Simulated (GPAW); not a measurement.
# BP (F-43m) in GPAW: a series of runs

Aim: see how the results for BP move with the level of theory and the settings. Levels: TASK, BP86+D4, C09-vdW. Tasks: equation of state, band structure.

All numbers are computed with GPAW 26.7.0; they aren't measurements. Logs are shortened: lines on timing, memory, paths and dates and some standing lists are left out, and cuts for length are marked. The log counts tension as positive stress, the text compression.

**Measured values to compare with.**

“Equation of state of single-crystal cubic boron phosphide”, 2014, arxiv:1407.1677 reports, for a bulk crystal of BP at 300 K: bulk modulus 179 ± 1 GPa.

How close the calculation comes is told below.

## 1. The structure

The structure is cubic, space group F-43m (No. 216). Conventional cell: a = 4.538 Å, b = 4.538 Å, c = 4.538 Å, α = 90.00°, β = 90.00°, γ = 90.00°. P (site symmetry -43m) is surrounded by 4 B at 1.97 Å. B (site symmetry -43m) has 4 P at 1.97 Å as nearest neighbours.

## 2. Equation of state, TASK

Input file run.py:

```python
import spglib
from ase import Atoms
from ase.eos import EquationOfState
from ase.io import Trajectory, read
from ase.units import GPa
from gpaw import GPAW, PW

atoms = read('BP.cif')
cell, positions, numbers = spglib.find_primitive(
    (atoms.cell[:], atoms.get_scaled_positions(), atoms.numbers), symprec=1e-4)
atoms = Atoms(numbers, cell=cell, scaled_positions=positions, pbc=True)

traj = Trajectory('eos.traj', 'w')
volumes, energies = [], []
for x in [0.94, 0.96, 0.98, 1.0, 1.02, 1.04, 1.06]:
    a = atoms.copy()
    a.set_cell(atoms.cell * x**(1 / 3), scale_atoms=True)
    calc = GPAW(mode=PW(800),
                xc='MGGA_X_TASK+LDA_C_PW',
                kpts={'size': (10, 10, 10), 'gamma': True},
                occupations={'name': 'fermi-dirac', 'width': 0.05},
                nbands=11,
                convergence={'density': 1e-05, 'energy': 1e-05},
                maxiter=150,
                txt=f'eos-{x:.2f}.txt')
    a.calc = calc
    energies.append(a.get_potential_energy(force_consistent=True))
    volumes.append(a.get_volume())
    p = -a.get_stress()[:3].mean() / GPa
    calc.write(f'eos-{x:.2f}.gpw')
    traj.write(a)
    print(f'{x:.2f} {volumes[-1]:10.4f} A^3 {energies[-1]:14.6f} eV {p:9.3f} GPa', flush=True)

v0, e0, B = EquationOfState(volumes, energies, eos='birchmurnaghan').fit()
print(f'V0 = {v0:.4f} A^3, E0 = {e0:.6f} eV, B0 = {B / GPa:.2f} GPa')
```

Input file BP.cif:

```cif
data_BP
_cell_length_a 4.53800000
_cell_length_b 4.53800000
_cell_length_c 4.53800000
_cell_angle_alpha 90.00000000
_cell_angle_beta 90.00000000
_cell_angle_gamma 90.00000000
_space_group_name_H-M_alt 'F-43m'
_space_group_name_Hall 'F -4 2 3'
_space_group_IT_number 216
loop_
_space_group_symop_operation_xyz
'x,y,z'
'y,-x,-z'
'-x,-y,z'
'-y,x,-z'
'x,-y,-z'
'y,x,z'
'-x,y,-z'
'-y,-x,z'
'z,x,y'
'-z,y,-x'
'z,-x,-y'
'-z,-y,x'
'-z,x,-y'
'z,y,x'
'-z,-x,y'
'z,-y,-x'
'y,z,x'
'-x,-z,y'
'-y,z,-x'
'x,-z,-y'
'-y,-z,x'
'x,z,y'
'y,-z,-x'
'-x,z,-y'
'x,y+1/2,z+1/2'
'y,-x+1/2,-z+1/2'
'-x,-y+1/2,z+1/2'
'-y,x+1/2,-z+1/2'
'x,-y+1/2,-z+1/2'
'y,x+1/2,z+1/2'
'-x,y+1/2,-z+1/2'
'-y,-x+1/2,z+1/2'
'z,x+1/2,y+1/2'
'-z,y+1/2,-x+1/2'
'z,-x+1/2,-y+1/2'
'-z,-y+1/2,x+1/2'
'-z,x+1/2,-y+1/2'
'z,y+1/2,x+1/2'
'-z,-x+1/2,y+1/2'
'z,-y+1/2,-x+1/2'
'y,z+1/2,x+1/2'
'-x,-z+1/2,y+1/2'
'-y,z+1/2,-x+1/2'
'x,-z+1/2,-y+1/2'
'-y,-z+1/2,x+1/2'
'x,z+1/2,y+1/2'
'y,-z+1/2,-x+1/2'
'-x,z+1/2,-y+1/2'
'x+1/2,y,z+1/2'
'y+1/2,-x,-z+1/2'
'-x+1/2,-y,z+1/2'
'-y+1/2,x,-z+1/2'
'x+1/2,-y,-z+1/2'
'y+1/2,x,z+1/2'
'-x+1/2,y,-z+1/2'
'-y+1/2,-x,z+1/2'
'z+1/2,x,y+1/2'
'-z+1/2,y,-x+1/2'
'z+1/2,-x,-y+1/2'
'-z+1/2,-y,x+1/2'
'-z+1/2,x,-y+1/2'
'z+1/2,y,x+1/2'
'-z+1/2,-x,y+1/2'
'z+1/2,-y,-x+1/2'
'y+1/2,z,x+1/2'
'-x+1/2,-z,y+1/2'
'-y+1/2,z,-x+1/2'
'x+1/2,-z,-y+1/2'
'-y+1/2,-z,x+1/2'
'x+1/2,z,y+1/2'
'y+1/2,-z,-x+1/2'
'-x+1/2,z,-y+1/2'
'x+1/2,y+1/2,z'
'y+1/2,-x+1/2,-z'
'-x+1/2,-y+1/2,z'
'-y+1/2,x+1/2,-z'
'x+1/2,-y+1/2,-z'
'y+1/2,x+1/2,z'
'-x+1/2,y+1/2,-z'
'-y+1/2,-x+1/2,z'
'z+1/2,x+1/2,y'
'-z+1/2,y+1/2,-x'
'z+1/2,-x+1/2,-y'
'-z+1/2,-y+1/2,x'
'-z+1/2,x+1/2,-y'
'z+1/2,y+1/2,x'
'-z+1/2,-x+1/2,y'
'z+1/2,-y+1/2,-x'
'y+1/2,z+1/2,x'
'-x+1/2,-z+1/2,y'
'-y+1/2,z+1/2,-x'
'x+1/2,-z+1/2,-y'
'-y+1/2,-z+1/2,x'
'x+1/2,z+1/2,y'
'y+1/2,-z+1/2,-x'
'-x+1/2,z+1/2,-y'
loop_
_atom_site_label
_atom_site_type_symbol
_atom_site_symmetry_multiplicity
_atom_site_Wyckoff_symbol
_atom_site_fract_x
_atom_site_fract_y
_atom_site_fract_z
_atom_site_occupancy
P1 P 4 c 0.2500000000 0.2500000000 0.2500000000 1
B1 B 4 a 0.0000000000 0.0000000000 0.0000000000 1
```

Potentials or basis: GPAW PAW data sets (gpaw-data 1.2.1), pw.

Run with:

```sh
> OMP_NUM_THREADS=1 python run.py
```

What it wrote:

```text
__  _  _
 | _ |_)|_||  |
 |__||  | ||/\| - 26.7.0

Input parameters:
  mode=PW(ecut=800.0),
  convergence={'density': 1e-05, 'energy': 1e-05},
  kpts=MonkhorstPack(size=(10, 10, 10), gamma=True),
  maxiter=150,
  nbands=11,
  occupations=Occupations(name='fermi-dirac', width=0.05),
  xc=XC(name='MGGA_X_TASK+LDA_C_PW')

Diagonalizing LCAO Hamiltonian
Converting LCAO to pw mode

           P
       B

Atoms  # Å, Bohr magnetons
|   | symbol |        x |        y |        z |    initial magnetic moments |
|---|--------|----------|----------|----------|-----------------------------|
| 0 |      P | 1.119167 | 1.119167 | 1.119167 | ( 0.0000,  0.0000,  0.0000) |
| 1 |      B | 0.000000 | 0.000000 | 0.000000 | ( 0.0000,  0.0000,  0.0000) |

Unit cell  # Å
| periodic |        x |        y |        z |  lengths |    angles |
|----------|----------|----------|----------|----------|-----------|
|      yes | 0.000000 | 2.238334 | 2.238334 | 3.165482 | 60.000000 |
|      yes | 2.238334 | 0.000000 | 2.238334 | 3.165482 | 60.000000 |
|      yes | 2.238334 | 2.238334 | 0.000000 | 3.165482 | 60.000000 |

Number of symmetries: 24
Symmetry operations  # r_c * U_cc + t_c -> r_c
|    | kind |            matrix            |
|----|------|------------------------------|
|  0 |  E   |  1, 0, 0,  0, 1, 0,  0, 0, 1 |
|  1 |  σ   |  1, 0, 0,  0, 0, 1,  0, 1, 0 |
|  2 |  σ   |  1, 0,-1,  0, 1,-1,  0, 0,-1 |
|  3 |  C3  |  1, 0,-1,  0, 0,-1,  0, 1,-1 |
|  4 |  C3  |  1,-1, 0,  0,-1, 1,  0,-1, 0 |
|  5 |  σ   |  1,-1, 0,  0,-1, 0,  0,-1, 1 |
|  6 |  σ   |  0, 1, 0,  1, 0, 0,  0, 0, 1 |
|  7 |  C3  |  0, 1, 0,  0, 0, 1,  1, 0, 0 |
|  8 |  C2  |  0, 1,-1,  1, 0,-1,  0, 0,-1 |
|  9 |  S4  |  0, 1,-1,  0, 0,-1,  1, 0,-1 |
| 10 |  C3  |  0, 0, 1,  1, 0, 0,  0, 1, 0 |
| 11 |  σ   |  0, 0, 1,  0, 1, 0,  1, 0, 0 |
| 12 |  S4  |  0, 0,-1,  1, 0,-1,  0, 1,-1 |
| 13 |  C3  |  0, 0,-1,  0, 1,-1,  1, 0,-1 |
| 14 |  S4  |  0,-1, 1,  1,-1, 0,  0,-1, 0 |
| 15 |  C2  |  0,-1, 1,  0,-1, 0,  1,-1, 0 |
| 16 |  C3  |  0,-1, 0,  1,-1, 0,  0,-1, 1 |
| 17 |  S4  |  0,-1, 0,  0,-1, 1,  1,-1, 0 |
| 18 |  S4  | -1, 1, 0, -1, 0, 1, -1, 0, 0 |
| 19 |  C3  | -1, 1, 0, -1, 0, 0, -1, 0, 1 |
| 20 |  C3  | -1, 0, 1, -1, 1, 0, -1, 0, 0 |
| 21 |  S4  | -1, 0, 1, -1, 0, 0, -1, 1, 0 |
| 22 |  σ   | -1, 0, 0, -1, 1, 0, -1, 0, 1 |
| 23 |  C2  | -1, 0, 0, -1, 0, 1, -1, 1, 0 |

BZ-sampling:
  Number of BZ points: 1000
  Number of IBZ points: 47

  Monkhorst-Pack size: [10, 10, 10]
  Monkhorst-Pack shift: [0.05, 0.05, 0.05]

K-points  # in reciprocal-cell coordinates
|     |                                coordinates |     weight |
|-----|--------------------------------------------|------------|
|   0 | (  0.00000000,   0.00000000,   0.00000000) | 0.00100000 |
|   1 | (  0.10000000,   0.10000000,   0.00000000) | 0.00600000 |
|   2 | (  0.10000000,   0.10000000,   0.10000000) | 0.00800000 |
|   3 | (  0.20000000,   0.10000000,   0.10000000) | 0.01200000 |
|   4 | (  0.20000000,   0.20000000,   0.00000000) | 0.00600000 |
|   5 | (  0.20000000,   0.20000000,   0.10000000) | 0.02400000 |
|   6 | (  0.20000000,   0.20000000,   0.20000000) | 0.00800000 |
|   7 | (  0.30000000,   0.20000000,   0.10000000) | 0.02400000 |
|   8 | (  0.30000000,   0.20000000,   0.20000000) | 0.02400000 |
|   9 | (  0.30000000,   0.30000000,   0.00000000) | 0.00600000 |
| ... |                                            |            |
|  46 | (  0.50000000,   0.50000000,   0.50000000) | 0.00400000 |

Plane wave coefficients: 1179
Cutoff: 800.0 eV

Spin-components: 1 (collinear spins)
Bands:           11
Projectors:      10
Spin-degeneracy: 2
Datatype:        complex128

Parallelization:
  kpt:    1
  domain: 1
  band:   1

Density:
  Valence electrons: 8.0
  Components: 1
  Grid points: [21 21 21]
  Charge: 0.0  # |e|

Potential:
  Grid points: [21 21 21]

species:
  P:
    name:    Phosphorus
    Z:       15.0
    valence: 5
    core:    10
    charge:  0.0  # [|e|]
    compensation charges:
      type: gauss
      rc: 0.30  # [Å]
      lmax: 2
    cutoffs:
      filter: 1.69  # [Å]
      core: 1.81  # [Å]
    projectors
    | kind |    occ | energy [eV] | rcut [Å] |
    |------|--------|-------------|----------|
    |   3s |  2.000 |     -13.968 |    0.953 |
    |   3p |  3.000 |      -5.506 |    0.953 |
    |    s |        |      13.244 |    0.953 |
    |    p |        |      21.705 |    0.953 |
    |    d |        |       0.000 |    0.953 |

    Using partial waves for P as LCAO basis

  B:
    name:    Boron
    Z:       5.0
    valence: 3
    core:    2
    charge:  0.0  # [|e|]
    compensation charges:
      type: gauss
      rc: 0.20  # [Å]
      lmax: 2
    cutoffs:
      filter: 1.14  # [Å]
      core: 1.38  # [Å]
    projectors
    | kind |    occ | energy [eV] | rcut [Å] |
    |------|--------|-------------|----------|
    |   2s |  2.000 |      -9.443 |    0.635 |
    |   2p |  1.000 |      -3.606 |    0.635 |
    |    s |        |      17.768 |    0.635 |
    |    p |        |      23.605 |    0.635 |
    |    d |        |       0.000 |    0.635 |

    Using partial waves for B as LCAO basis

Reference energy: -9972.403226  # eV

eigensolver:
  PPCG
  Converge bands: occupied
  niter=2

density mixing:
  MSR1-Mixer
  Pratt-step length: 0.05
  Maximum mixing coefficient: 0.75
  Old densities: 10
  SVD Regularization: 0.005
  Good broyden scale: 1.0
  Trust region scale: 1.0
  Backstep threshold: 4.0
  History deletion threshold: 6.0
  Fourier metric: weight=20.0, sigma=0.015

occupation numbers:
  Fermi-Dirac:
    width: 0.0500  # eV

poisson solver:
  ecut: 6400.0  # eV

xc functional:
  name: MGGA_X_TASK+LDA_C_PW with 2 nearest neighbor stencil

convergence criteria:
- Maximum integral of absolute [dens]ity change: 1e-05 electrons / valence electron
- Maximum [total energy] change in last 3 cyles: 1e-05 eV / valence electron
- Maximum integral of absolute [eigenst]ate change: 4e-08 eV^2 / valence electron
maximum number of iterations: 150

SCF iterations
|iter     | |      energy | eigst |  dens |
|---------|-|-------------|-------|-------|
|iter:   1| |  -20.307142 | +0.18 |       |
|iter:   2| |  -14.021457 | -0.91 | -0.75 |
|iter:   3| |  -14.072439 | -1.87 | -0.79 |
|iter:   4| |  -14.076841 | -2.13 | -1.07 |
|iter:   5| |  -14.052101 | -2.52 | -1.38 |
|iter:   6| |  -14.052121 | -3.31 | -1.93 |
|iter:   7| |  -14.052401 | -4.54 | -2.67 |
|iter:   8| |  -14.052414 | -5.87 | -3.37 |
|iter:   9| |  -14.052414c| -7.03 | -3.95 |
|iter:  10| |  -14.052414c| -7.62c| -4.84 |
|iter:  11| |  -14.052414c| -8.42c| -5.56c|

Converged in 11 steps
Energy contributions relative to reference atoms: (reference = -9972.403226)

Energy contributions:
  Kinetic:           4.962845
  Coulomb:          -2.669087
  Zero:             -0.141299
  External:          0.000000
  Xc:              -16.204873
  Entropy:          -0.000000
  Spinorbit:         0.000000
  ----------------------------
  Free energy:     -14.052414
  Extrapolated:    -14.052414

dipole moment: (-10.524003, -10.524003, -10.524003)  # |e|*Ang

Fermi level: 9.637
Eigenvalues  # (at kpt = [0.000, 0.000, 0.000])
| band index |      eig [eV] | occ [0-2] |
|------------|---------------|-----------|
|          0 |        -8.850 |     2.000 |
|          1 |         8.945 |     2.000 |
|          2 |         8.945 |     2.000 |
|          3 |         8.945 |     2.000 |
|          4 |        12.570 |     0.000 |
|          5 |        12.570 |     0.000 |
|          6 |        12.570 |     0.000 |
|          7 |        18.257 |     0.000 |
|          8 |        21.921 |     0.000 |
|          9 |        21.921 |     0.000 |
|         10 |        23.467 |     0.000 |

Gap: 1.428 eV
Transition (v -> c):
  (s=0, k=0, n=3, [0.00, 0.00, 0.00]) -> (s=0, k=24, n=4, [0.40, 0.40, 0.00])
Direct/indirect transitions are different
Direct gap: 3.626 eV
Transition at: (s=0, k=0, n=3, [0.00, 0.00, 0.00])

Stress tensor  # eV/Ang^3
|         x |         y |         z |
|-----------|-----------|-----------|
| -0.106465 |  0.000000 | -0.000000 |
|  0.000000 | -0.106465 |  0.000000 |
| -0.000000 |  0.000000 | -0.106465 |

# Writing to eos-0.96.gpw (mode='')
```

Run time: 2.8 min. Hardware: 1 thread of Intel Xeon 6975P-C (Granite Rapids), shared host; peak memory 0.43 GiB.

What came out:

```
Equilibrium volume : 12.35 Å³/atom (rough: see the caveat)
Bulk modulus       : 149 GPa (rough)
```

Energy against volume, from the lowest point:
```tsv
volume (Å³/atom)	energy (meV/atom)
10.981	85.02
11.214	56.61
11.448	34.60
11.682	18.43
11.915	7.55
12.149	1.55
12.383	0.00
```

Caveat: the minimum lies near or beyond the end of the volumes run; the PAW data sets were made with another functional, which shifts forces and pressure a little.

## 3. Equation of state, BP86+D4

Input file run.py:

```python
from ase.calculators.mixing import SumCalculator
from ase.eos import EquationOfState
from ase.io import Trajectory, read
from ase.units import GPa
from dftd4.ase import DFTD4
from gpaw import GPAW, PW, setup_paths

setup_paths.insert(0, '.')

atoms = read('POSCAR')

traj = Trajectory('eos.traj', 'w')
volumes, energies = [], []
for x in [0.94, 0.96, 0.98, 1.0, 1.02, 1.04, 1.06]:
    a = atoms.copy()
    a.set_cell(atoms.cell * x**(1 / 3), scale_atoms=True)
    calc = GPAW(mode=PW(800),
                xc='GGA_X_B88+GGA_C_P86',
                kpts={'size': (10, 10, 10), 'gamma': True},
                occupations={'name': 'fermi-dirac', 'width': 0.05},
                nbands=11,
                convergence={'density': 1e-05, 'energy': 1e-05},
                maxiter=150,
                txt=f'eos-{x:.2f}.txt')
    a.calc = SumCalculator([calc, DFTD4(method='bp')])
    energies.append(a.get_potential_energy())
    volumes.append(a.get_volume())
    p = -a.get_stress()[:3].mean() / GPa
    calc.write(f'eos-{x:.2f}.gpw')
    traj.write(a)
    print(f'{x:.2f} {volumes[-1]:10.4f} A^3 {energies[-1]:14.6f} eV {p:9.3f} GPa', flush=True)

v0, e0, B = EquationOfState(volumes, energies, eos='birchmurnaghan').fit()
print(f'V0 = {v0:.4f} A^3, E0 = {e0:.6f} eV, B0 = {B / GPa:.2f} GPa')
```

Input file POSCAR:

```
BP
1.0
    0.0000000000      2.2690000000      2.2690000000
    2.2690000000      0.0000000000      2.2690000000
    2.2690000000      2.2690000000      0.0000000000
P B
1 1
Direct
    0.7500000000      0.7500000000      0.7500000000
    0.0000000000      0.0000000000      0.0000000000
```

Potentials or basis: PAW data sets generated in the run's folder for this functional, pw.

Run with:

```sh
> gpaw-setup -f GGA_X_B88+GGA_C_P86 B P
> OMP_NUM_THREADS=1 python run.py
```

Run time: 56 s. Hardware: 1 thread of Intel Xeon 6975P-C (Granite Rapids), shared host; peak memory 0.24 GiB.

Results (log left out):

```yaml
Equilibrium_volume: 11.33 Å³/atom
Bulk_modulus: 171 GPa
Pressure_derivative_of_the_bulk_modulus: 3.9
```

Energy against volume, from the lowest point:
```tsv
volume (Å³/atom)	energy (meV/atom)
10.981	5.42
11.214	0.00
11.448	0.01
11.682	4.93
11.915	14.25
12.149	27.61
12.383	44.59
```

## 4. Band structure, C09-vdW

Input file run.py:

```python
from ase import Atoms
from ase.dft.bandgap import bandgap
from ase.io import write
from gpaw import GPAW, PW

atoms = Atoms(['P', 'B'],
              cell=[[0.0, 2.269, 2.269],
                    [2.269, 0.0, 2.269],
                    [2.269, 2.269, 0.0]],
              scaled_positions=[[0.75, 0.75, 0.75],
                                [0.0, 0.0, 0.0]],
              pbc=True)

calc = GPAW(mode=PW(800),
            xc={'name': 'C09-vdW', 'backend': 'libvdwxc'},
            kpts={'size': (10, 10, 10), 'gamma': True},
            occupations={'name': 'fermi-dirac', 'width': 0.05},
            nbands=11,
            convergence={'density': 1e-05, 'energy': 1e-05},
            maxiter=150,
            txt='gpaw.txt')
atoms.calc = calc
energy = atoms.get_potential_energy()
forces = atoms.get_forces()
calc.write('gs.gpw')
write('result.traj', atoms)
print(f'Energy: {energy:.6f} eV')
print('Forces (eV/A):')
print(forces.round(4))
print('Fermi level:', round(calc.get_fermi_level(), 4), 'eV')
print(f'Gap: {bandgap(calc)[0]:.4f} eV, direct: {bandgap(calc, direct=True)[0]:.4f} eV')

path = atoms.cell.bandpath('GXWKGLUWLK,UX', npoints=100, eps=1e-4)
bs_calc = calc.fixed_density(kpts=path, symmetry='off', nbands=19,
                             convergence={'bands': 'CBM+6.0', 'eigenstates': 1e-6}, txt='bands.txt')
bs = bs_calc.band_structure()
bs.write('bs.json')
print(f'Gap on the path: {bandgap(bs_calc)[0]:.4f} eV')
```

Potentials or basis: GPAW PAW data sets (gpaw-data 1.2.1), pw.

Run with:

```sh
> OMP_NUM_THREADS=1 python run.py
```

It took 17 s on 1 thread of Intel Xeon 6975P-C (Granite Rapids), shared host; peak memory 0.24 GiB.

Results (log left out):

| Item | Value |
| --- | --- |
| Free energy | -3.0013 eV |
| Band gap on the k mesh | 1.21 eV, indirect (least direct gap 3.40 eV) |
| Band gap along the path | 1.21 eV, indirect (least direct gap 3.40 eV) |

Levels at the corners of the path, in eV from the valence-band top:
```csv
point,band 1,band 2,band 3,band 4,band 5,band 6,band 7,band 8
Γ,-15.44,0.00,0.00,0.00,3.40,3.40,3.40,7.45
X,-10.57,-8.56,-4.11,-4.11,1.30,1.61,12.08,12.08
W,-10.29,-8.02,-5.69,-5.49,5.29,6.70,7.26,7.45
K,-10.57,-8.14,-6.25,-3.50,2.11,5.96,9.71,10.59
Γ,-15.44,0.00,0.00,0.00,3.40,3.40,3.40,7.45
L,-12.10,-9.04,-1.75,-1.75,3.79,4.69,4.69,10.07
U,-10.57,-8.14,-6.25,-3.50,2.11,5.96,9.71,10.59
W,-10.29,-8.02,-5.69,-5.49,5.29,6.70,7.26,7.45
L,-12.10,-9.04,-1.75,-1.75,3.79,4.69,4.69,10.07
K,-10.57,-8.14,-6.25,-3.50,2.11,5.96,9.71,10.59
U,-10.57,-8.14,-6.25,-3.50,2.11,5.96,9.71,10.59
X,-10.57,-8.56,-4.11,-4.11,1.30,1.61,12.08,12.08
```

Caveat: the PAW data sets were made with another functional, which shifts forces and pressure a little.

## 5. Against experiment

Step 3. Against the measured bulk modulus of BP, 179 GPa (300 K; “Equation of state of single-crystal cubic boron phosphide”, 2014, arxiv:1407.1677), the calculated 171 GPa is off by -4.3 %. 3 values of this kind are on record (173 to 179 GPa); this one was drawn at random among those near their median, those with a stated uncertainty first. The fit is for a static lattice scaled at fixed shape and fixed fractional positions.
